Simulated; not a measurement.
Equation of state of Zr$_{2}$Au

Space group I4/mmm (No. 139). a = 3.272 Å, b = 3.272 Å, c = 11.500 Å, α = 90.00°, β = 90.00°, γ = 90.00°
| atom | site | symmetry | x | y | z |
| --- | --- | --- | --- | --- | --- |
| Zr | 4e | 4mm | 0.0000 | 0.0000 | 0.3400 |
| Au | 2a | 4/mmm | 0.0000 | 0.0000 | 0.0000 |

The runs use the primitive cell with vectors (-1.636, 1.636, 5.750), (1.636, -1.636, 5.750), (1.636, 1.636, -5.750) Å, to which the k mesh refers.

The cell is COD entry 1510330, as deposited and not checked against the literature; nothing was relaxed.

Spin polarisation is left out, and whether a magnetic state lies lower isn't shown here.

No spin–orbit coupling, which matters for the heavy atoms here.

Methods: DFT, PBEsol, all-electron LAPW, scalar-relativistic; DFT, PBEsol, PAW with the program's default frozen-core files, scalar-relativistic.

For LAPW: a Γ-centred 17×17×17 k mesh, Fermi–Dirac smearing of 0.05 eV, basis error target 0.5 meV/atom, no spin polarisation. PAW takes a cutoff of 420 eV at this cell (files made with PBE, cores remade for this functional). The runs share mesh, smearing and spin set-up. Plane-wave (PAW) pressures include the program's estimate of the Pulay term.

The cell above is scaled evenly, with fractional coordinates and shape held.

```json
{"V/V(cell)": "0.9400", "V (Å³/atom)": "19.289", "P, LAPW (GPa)": "9.13", "P, PAW (GPa)": "9.12", "free energy over the lowest listed, PAW (meV/atom)": "32.7"}
{"V/V(cell)": "0.9600", "V (Å³/atom)": "19.699", "P, LAPW (GPa)": "5.72", "P, PAW (GPa)": "5.71", "free energy over the lowest listed, PAW (meV/atom)": "13.7"}
{"V/V(cell)": "0.9800", "V (Å³/atom)": "20.109", "P, LAPW (GPa)": "2.64", "P, PAW (GPa)": "2.63", "free energy over the lowest listed, PAW (meV/atom)": "3.1"}
{"V/V(cell)": "0.9900", "V (Å³/atom)": "20.315", "P, LAPW (GPa)": "1.22", "P, PAW (GPa)": "1.21", "free energy over the lowest listed, PAW (meV/atom)": "0.7"}
{"V/V(cell)": "1.0000", "V (Å³/atom)": "20.520", "P, LAPW (GPa)": "-0.14", "P, PAW (GPa)": "-0.14", "free energy over the lowest listed, PAW (meV/atom)": "0.0"}
{"V/V(cell)": "1.0100", "V (Å³/atom)": "20.725", "P, LAPW (GPa)": "-1.42", "P, PAW (GPa)": "-1.43", "free energy over the lowest listed, PAW (meV/atom)": "1.0"}
{"V/V(cell)": "1.0200", "V (Å³/atom)": "20.930", "P, LAPW (GPa)": "-2.64", "P, PAW (GPa)": "-2.65", "free energy over the lowest listed, PAW (meV/atom)": "3.6"}
{"V/V(cell)": "1.0400", "V (Å³/atom)": "21.341", "P, LAPW (GPa)": "?", "P, PAW (GPa)": "?", "free energy over the lowest listed, PAW (meV/atom)": "?"}
{"V/V(cell)": "1.0600", "V (Å³/atom)": "21.751", "P, LAPW (GPa)": "-6.93", "P, PAW (GPa)": "-6.93", "free energy over the lowest listed, PAW (meV/atom)": "28.5"}
```

Problem. Fill in the row V/V(cell) = 1.0400.

Solution. P, LAPW (GPa) = -4.89, P, PAW (GPa) = -4.90, free energy over the lowest listed, PAW (meV/atom) = 13.3.

Problem. What do Birch–Murnaghan fits to the pressures give?

Solution. LAPW: V0 = 20.50 Å³/atom, B0 = 132 GPa, B0′ = 4.2; PAW: V0 = 20.50 Å³/atom, B0 = 132 GPa, B0′ = 4.2.

PAW's V0 lies -0.01 % from the all-electron value and its B0 0.0 %. With shape and internal coordinates held, B0 is an upper bound to the relaxed modulus.

Timing: 18 timed runs behind this (inputs of 3 atoms) took 23 s to 8.3 min of wall time each (median 3.4 min), on one thread of various Arm Neoverse and Intel Xeon processors. Launch command: `dft run input.yaml --threads 1 --pin off --max-ram 4096MiB --backend cpu --events-out ev --progress --plain --runs-dir out`. The hosts were shared with other jobs. The program was a development build.
